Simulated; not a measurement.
## Settings compared: BaCoO3

The command:

```bash
dft run input.yaml --threads 1 --pin off --max-ram 2560MiB --backend cpu --events-out ev --progress --plain --runs-dir out
```

Input:

```yaml
crystal:
  lattice:
    - [2.802671, 4.854367, 0.0]
    - [-2.802671, 4.854367, 0.0]
    - [0.0, 0.0, 4.833229]
  atoms:
    - { symbol: O, position: [0.83333, 0.83333, 0.25] }
    - { symbol: O, position: [0.16667, 0.66666, 0.75] }
    - { symbol: O, position: [0.33334, 0.83333, 0.25] }
    - { symbol: O, position: [0.16667, 0.16667, 0.75] }
    - { symbol: O, position: [0.83333, 0.33334, 0.25] }
    - { symbol: O, position: [0.66666, 0.16667, 0.75] }
    - { symbol: Ba, position: [0.3333, 0.3334, 0.25] }
    - { symbol: Ba, position: [0.6666, 0.6667, 0.75] }
    - { symbol: Co, position: [0.0, 0.0, 0.0] }
    - { symbol: Co, position: [0.0, 0.0, 0.5] }
  symmetry: { tolerance: 0.0003 }
kpoints:
  mp_grid: { grid: [4, 4, 4], shift: [0, 0, 0] }
magnetization:
  spin_polarized: false
scf:
  occupations: { method: fermi_dirac }
hamiltonian:
  pseudopotentials: { kind: paw }
  xc: pbe
basis:
  ecutwfc: 420
output:
  forces: true
  stress: true
  eigenvalues: true
```

Origin of the cell: a database entry, scaled a little.

The smearing width isn't typed, so it takes its default of 0.1 eV.

Output of this run (shortened):

```
SCF iter   1: F=—  HF=-25557.764139 eV  Δρ=3.84e-3  dr2=7.02e-3  defer=5
SCF iter   2: F=—  HF=-25557.765681 eV  Δρ=1.97e-3  dr2=2.15e-3  defer=8
SCF iter   3: F=—  HF=-25557.766336 eV  Δρ=9.03e-4  dr2=3.34e-4  defer=8
SCF iter   4: F=—  HF=-25557.766276 eV  Δρ=1.81e-4  dr2=3.69e-5  defer=8
SCF iter   5: F=—  HF=-25557.766222 eV  Δρ=1.10e-4  dr2=8.44e-6  defer=8
SCF iter   6: F=—  HF=-25557.766222 eV  Δρ=3.47e-5  dr2=1.49e-6  defer=8
SCF iter   7: F=—  HF=-25557.766222 eV  Δρ=1.57e-5  dr2=4.92e-7  defer=8
SCF iter   8: F=-25557.766221 eV  HF=-25557.766222 eV  Δρ=7.31e-6  dr2=4.95e-8
SCF 1 converged in 8 iterations: F = -25557.766221 eV  dr2 = 4.95e-8
SCF converged after 8 iterations
Free energy (F): -25557.766221 eV
Harris-Foulkes:  -25557.766222 eV  (|F-HF|=3.73e-8)
Internal energy: -25557.478037 eV  (E = F + TS)
E sigma→0 (E₀):  -25557.622129 eV
Entropy (-TS):   -0.288184 eV (-28.818 meV/atom)
Fermi energy:    9.682017 eV
--- Per-component energies (eV) ---
  E_band       = -753.081366
  E_kinetic    = 2271.187958
  E_local      = -11710.547125  (includes V_loc(G=0)·N_el)
  E_nonlocal   = 1300.266527
  E_hartree    = 4930.858038
  E_xc         = -1094.659381
  E_vxc        = -1243.415357  (∫ρ·V_xc dr)
  E_paw        = -14412.365807  (= ΣΔE_a)
  E_vpaw       = -1232.308810  (= ΣTr[D̂ρ^β])
  E_aug_tail   = 0.014465  (compensation charges beyond the density's cutoff)
  E_ewald      = -6842.232712
  E_smearing   = -0.288184  (= −TS)
  Σ components = -25557.766221   (vs F -25557.766221, Δ=0.00e0)
--- Forces (eV/Å), atoms counted from 1 ---
  atom   1  O      0.000000     2.834200     0.000000
  atom   2  O     -2.454489     1.417100     0.000000
  atom   3  O     -2.454489    -1.417100     0.000000
[… 2 lines left out …]
  atom   6  O      2.454489     1.417100     0.000000
  atom   7  Ba     0.000000     0.000000     0.000000
  atom   8  Ba     0.000000     0.000000     0.000000
  atom   9  Co     0.000000     0.000000     0.000000
  atom  10  Co     0.000000     0.000000     0.000000
  max |Σ_I F_I| component: 6.66e-16 eV/Å
--- Stress (GPa, compression-positive) ---
       -8.146913       0.000000       0.000000
        0.000000      -8.146913       0.000000
        0.000000       0.000000      -9.547685
  P = ⅓ Tr σ = -8.6138 GPa (-86.138 kbar)
```

The same input was run again with these changes:

1. `hamiltonian.hubbard` default → { sites: [{ species: Co, l: d, u_eff: 2.0 }], double_counting: amf }; `scf.occupations.method` fermi_dirac → tetrahedron_uncorrected
2. `crystal.symmetry` { tolerance: 0.0003 } → { detect: false }; `kpoints.mp_grid.grid` [4, 4, 4] → [1, 1, 1]; `hamiltonian.hubbard` default → { sites: [{ species: Co, l: d, u_eff: 1.0 }], double_counting: fll }
3. `crystal.symmetry` { tolerance: 0.0003 } → { detect: false }
4. `basis.xc_grid` default → 3; `accuracy` default → high

| run | end | SCF iterations | P (GPa) | max force component (eV/Å) | moment (μB) | ΔE(σ→0) (meV/atom) |
| --- | --- | --- | --- | --- | --- | --- |
| base | converged | 8 | -8.61 | 2.834 | – | 0 |
| 1 | converged | 19 | -8.76 | 2.820 | – | – |
| 2 | converged | 22 | -3.41 | 3.172 | – | – |
| 3 | converged | 8 | -8.61 | 2.834 | – | 0.00 |
| 4 | converged | 11 | -8.61 | 2.834 | – | -0.01 |

Energies are compared only where functional, datasets, charge and starting cell are the same.

Not properties of the system: run 2 (too coarse or loose: `kpoints.mp_grid.grid` = [1, 1, 1]).

Caveats of the base run: no spin polarisation, so a magnetic state may lie lower; the database entry stands far from equilibrium and may be faulty; the k mesh is coarse if the cell is a metal.

Time of the base run: 3.9 s on 1 thread of Intel(R) Xeon(R) 6975P-C (Granite Rapids) (shared host), peak memory 0.48 GiB, from the program's own first density.
